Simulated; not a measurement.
# Ti₂Cd (I4/mmm) under several functionals

Plane-wave DFT with scalar-relativistic PAW potentials. The same structure was relaxed (cell and atoms, symmetry kept) in separate runs at each level. No spin polarisation.

| level | cutoff (eV) | k mesh | V (Å³/atom) | a (Å) | c (Å) | B0 (GPa) |
| --- | --- | --- | --- | --- | --- | --- |
| LDA | 420 | 20×20×20 | 16.937 | 2.783 | 13.120 | – |
| r2SCAN | 500 | 20×20×20 | 18.167 | 2.841 | 13.508 | – |
| PBE | 420 | 20×20×20 | 18.488 | 2.864 | 13.526 | – |

Problem. Where does PBEsol (420 eV, k mesh 20×20×20) fall?

Solution. V (Å³/atom) 17.607, a (Å) 2.820, c (Å) 13.287, B0 (GPa) 102. Its volume is between those of LDA and r2SCAN. The usual order of volumes, LDA < PBEsol < PBE, holds here (16.937, 17.607, 18.488 Å³/atom). As a rule LDA overbinds; PBEsol, built on the gradient expansion of slowly varying densities, lies between LDA and PBE; PBE's stronger gradient term for exchange weakens bonds. r2SCAN lies 1.7 % under PBE in volume.

Cost: 11 of the runs behind this (inputs of 3 atoms) needed 2.8 to 16 min of wall time each (median 3.7 min), on one thread of Arm Neoverse V1 or Intel Xeon 6975P-C (Granite Rapids), where recorded. Some hosts were shared, so the times are rough. The program was a development build.
